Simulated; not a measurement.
**InAs: relaxation of cell and atoms with revPBE**

The system is InAs.

```xyz
2
Lattice="-0.0225 2.9979 3.0776 2.9522 0.0317 3.0234 3.0205 3.0120 -0.0366" Properties=species:S:1:pos:R:3 pbc="T T T"
In    0.0000    0.0000    0.0000
As    4.4626    4.5312    4.5483
```

The cell isn't the ideal one: cell strained at random at fixed volume.

| Quantity | Value |
| --- | --- |
| Program | unnamed code |
| Task | relaxation of cell and atoms |
| Functional | revPBE |
| Potentials or basis | built-in PAW |
| Cutoff | 420 eV (not typed: the program's choice for these potentials) |
| k mesh | 6 × 6 × 6 |
| Occupations | fermi-dirac, width 0.15 eV |
| Spin | no spin polarisation |

- Relaxed volume: 30.36 Å³/atom
- Relaxed cell: a = 4.412 Å, b = 4.412 Å, c = 4.411 Å, α = 60.01°, β = 60.01°, γ = 59.98°
- Space group after relaxing (to 0.05 Å): F-43m (No. 216)
- Energy gained by relaxing: 53.6 meV/atom
- Ionic steps: 5
- Pressure after relaxing: 0.0 GPa
- Band gap on the k mesh: none (metal or under the smearing width)

The path:
| step | energy change (eV) | largest force (eV/Å) | volume (Å³) |
| --- | --- | --- | --- |
| 1 | 0.0000 | 0.3332 | 54.98 |
| 2 | -0.1044 | 0.0079 | 60.92 |
| 3 | -0.1058 | 0.0281 | 60.77 |
| 4 | -0.1059 | 0.0003 | 60.73 |
| 5 | -0.1071 | 0.0003 | 60.73 |

Final structure:
```yaml
crystal:
  lattice:
    - [0.00007, 3.11903, 3.12104]
    - [3.11925, 0.00015, 3.12093]
    - [3.11931, 3.11901, 0.00006]
  atoms:
    - { symbol: In, position: [0.00000, 0.00000, 0.00000] }
    - { symbol: As, position: [0.75000, 0.75000, 0.75000] }
```

Levels at points of the mesh, in eV from the Fermi level:
```tsv
k point	band 12	band 13	band 14	band 15	band 16	band 17
(0.00, 0.00, 0.00)	-0.83	-0.25	-0.25	-0.25	3.64	3.64
(0.00, 0.00, -0.50)	-5.53	-1.11	-1.11	0.58	4.40	4.40
(0.00, -0.50, 0.00)	-5.53	-1.11	-1.11	0.58	4.40	4.40
(0.00, -0.50, -0.50)	-5.68	-2.27	-2.27	1.53	1.84	8.43
(-0.50, 0.00, 0.00)	-5.53	-1.11	-1.11	0.58	4.40	4.40
(-0.50, 0.00, -0.50)	-5.67	-2.27	-2.27	1.53	1.84	8.43
(-0.50, -0.50, 0.00)	-5.68	-2.26	-2.26	1.54	1.84	8.43
(-0.50, -0.50, -0.50)	-5.53	-1.11	-1.11	0.58	4.40	4.40
```

It took 28 s on 1 thread of AMD EPYC 9B14 (Zen 4) (shared host), peak memory 0.52 GiB.

Caveat: the plane-wave basis is chosen anew once the cell has moved, so the energies of steps on either side of that aren't comparable; the PAW data sets come from PBE, with cores solved anew for the run's functional, which leaves a small shift of forces and pressure. Zero-point motion and thermal expansion aren't in these numbers.
